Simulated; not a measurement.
Runs of the program on NiS2 (Vaesite). Symmetry: Pa-3, No. 205, cubic system. The conventional cell has a = 5.687 Å, b = 5.687 Å, c = 5.687 Å, α = 90.00°, β = 90.00°, γ = 90.00°. Around Ni (site symmetry -3) lie 6 S at 2.40 Å. Around S (site symmetry 3) lie 1 S at 2.06 Å.

| spin | fixed moment (μB) | pressure (GPa) | moment (μB) | largest force (eV/Å) |
| --- | --- | --- | --- | --- |
| collinear, ferromagnetic start | 6.0 | (b) | 6.00 | 0.55 |
| collinear, program default start | 0.0 | -8.1 | 0.00 | 0.45 |
| collinear, ferromagnetic start | 1.0 | -8.1 | 1.00 | 0.43 |
| collinear, ferromagnetic start | 3.0 | -7.5 | 3.00 | 0.43 |
| collinear, ferromagnetic start | 8.0 | -4.4 | 8.00 | 0.65 |
| collinear, ferromagnetic start | 5.0 | (a) | 5.00 | 0.50 |
| collinear, ferromagnetic start | 4.0 | -7.1 | 4.00 | 0.45 |
| collinear, ferromagnetic start | 2.0 | -7.9 | 2.00 | (c) |

Alike in all rows: task single point; level PBEsol; potentials or basis built-in PAW; cell as given; k mesh 4 × 4 × 4; cutoff (eV) 420; smearing fermi-dirac 0.05 eV.

Fill in the values left out.

(a) -6.5; (b) -5.9; (c) 0.40.

Caveats: the total moment is fixed, so each spin has its own Fermi level; the PAW data sets come from PBE, with cores solved anew for the run's functional, which leaves a small shift of forces and pressure; the thresholds are loose for stress.

Cost: 8 timed runs behind this (PBEsol single point; inputs of 12 atoms) took 4.3 to 8.2 s of wall time each (median 7.5 s), on 4 threads of Arm Neoverse V1. Launch command: `dft run input.yaml --threads 4 --pin off --max-ram 11264MiB --backend cpu --events-out ev --progress --plain --runs-dir out`. The hosts were shared, so the times are rough. The program was a development build.
